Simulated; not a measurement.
Working through a dry run that shows the plan of Ba2TmNbO6, space group Fm-3m

With the DFT code, driven from Python.

Notebook, run cell by cell (the value of a cell's last expression is shown):

**Cell 1**
```python
import dft as az
```

**Cell 2**
```python
lattice = az.Lattice.of(
    [0.0, 4.248793, 4.248793],
    [4.248793, 0.0, 4.248793],
    [4.248793, 4.248793, 0.0],
)
sites = [
    ("Ba", [0.75, 0.75, 0.75]),
    ("Ba", [0.25, 0.25, 0.25]),
    ("Tm", [0.5, 0.5, 0.5]),
    ("Nb", [0.0, 0.0, 0.0]),
    ("O", [0.761264, 0.238736, 0.761264]),
    ("O", [0.238736, 0.238736, 0.761264]),
    ("O", [0.761264, 0.761264, 0.238736]),
    ("O", [0.761264, 0.238736, 0.238736]),
    ("O", [0.238736, 0.761264, 0.238736]),
    ("O", [0.238736, 0.761264, 0.761264]),
]
ba2tmnbo6 = az.Crystal(lattice=lattice)
for symbol, position in sites:
    ba2tmnbo6 = ba2tmnbo6.atom(symbol, position)
ba2tmnbo6 = ba2tmnbo6.moments(Tm=1.4)
```

**Cell 3**
```python
[site.symbol for site in ba2tmnbo6.resolved().sites]
```
Output:
```text
['Ba', 'Ba', 'Tm', 'Nb', 'O', 'O', 'O', 'O', 'O', 'O']
```

**Cell 4**
```python
model = (
    ba2tmnbo6.calculation()
    .functional("lda")
    .kpoints(5, 5, 5)  # sampling of the Brillouin zone
    .occupations("fermi_dirac")  # the run then minimises F = E - TS
    .spin("collinear")  # spin-polarised run
)
session = model.session()
print("features:", ", ".join(session.active_features))
print("SCF threshold (eV):", session.dr2_threshold)
planned = session.plan(dry_run=True)
told = planned.describe()
for name in ("ecut_ev", "ecutrho_ev", "n_bands", "nominal_top_band", "n_pw_range", "fft_dense", "fft_smooth", "n_sym_ops", "cell_volume_ang3"):
    print(f"{name:18s} {told[name]}")
print("irreducible k-points and weights")
for k, weight in zip(told.kpoints_frac, told.kweights):
    print(f"  {k[0]:8.4f} {k[1]:8.4f} {k[2]:8.4f}  {weight:.5f}")
```
Output:
```text
DeckWarning: basis.ecutwfc = 420 eV, auto-derived from the records' recommended cutoffs: set by Ba (normal level)
DeckWarning: where an SCF of this run starts from atoms to list the orders of its open shells, Tm (site 2, from 0) starts with 1.50 μB on its 4f shell, in the place of the 1.40 μB that the deck gives it: an open f shell starts with all that it can hold by [...]
features: AnyPaw, Paw, LdaXc, FractionalOccupations, CollinearSpin
SCF threshold (eV): 1e-07
ecut_ev            420.0
ecutrho_ev         1680.0
n_bands            57
nominal_top_band   46
n_pw_range         [2965, 3010]
fft_dense          [45, 45, 45]
fft_smooth         [45, 45, 45]
n_sym_ops          48
cell_volume_ang3   153.40047852113267
irreducible k-points and weights
    0.0000   0.0000   0.0000  0.00800
    0.0000   0.0000   0.2000  0.06400
    0.0000   0.0000   0.4000  0.06400
    0.0000   0.2000   0.2000  0.04800
    0.0000   0.2000   0.4000  0.19200
    0.0000   0.2000  -0.4000  0.19200
    0.0000   0.2000  -0.2000  0.09600
    0.0000   0.4000   0.4000  0.04800
    0.0000   0.4000  -0.4000  0.09600
    0.2000   0.4000  -0.4000  0.19200
```

The structure comes from a database and needn't be a stable phase.

Run time: the run behind this (10 atoms in its input) took 0.8 s on one thread of Arm Neoverse V2. The host was shared, and the program was a development build.
